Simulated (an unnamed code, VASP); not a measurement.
## Two plane-wave programs on BeSe

```xyz
2
Lattice="0.0000 2.4716 2.5350 2.4716 0.0000 2.5350 2.4716 2.4716 0.0000" Properties=species:S:1:pos:R:3 pbc="T T T"
Be    0.0000    0.0000    0.0000
Se    3.7074    3.7074    3.8025
```

Change from the starting cell: strain -0.0250 x Voigt [1, 1, 0, 0, 0, 0], atoms carried along.

Alike in both runs: task single point; functional PBE; k mesh 8 × 8 × 8; occupations gaussian, width 0.05 eV; no spin polarisation.

|  | VASP | unnamed code |
| --- | --- | --- |
| version | VASP 6.6.1 | unnamed code |
| potentials or method | VASP PAW PBE potentials, release 64 (Be, Se) | scalar-relativistic, plane waves, PAW |
| plane-wave cutoff (eV) | 520 | 420 |
| valence electrons in the cell | 8 | 18 |

The unnamed code gave:

```
gap on the k mesh at the Fermi level (eV)       : 2.29
least direct gap on the mesh (eV)               : 4.93
pressure (GPa)                                  : 10.7
largest component of the traceless stress (GPa) : 1.49
```

Problem. Which values does VASP return?

Solution. gap on the k mesh at the Fermi level (eV): 2.28; least direct gap on the mesh (eV): 4.91; pressure (GPa): 10.9; largest component of the traceless stress (GPa): 1.49.

The two sets of potentials don't hold the same shells in valence.

A k mesh can miss the band edges.

Run times:

- unnamed code: 1.6 s of wall time on 1 thread (processor not recorded), started by `dft run input.yaml --threads 1 --pin off --max-ram 1228MiB --backend cpu --events-out ev --progress --plain --runs-dir out`.

Each time is that of a single run on a shared host, so it is rough. A time includes anything else that the run computed. The unnamed code was a development build. These times show the scale of the cost.
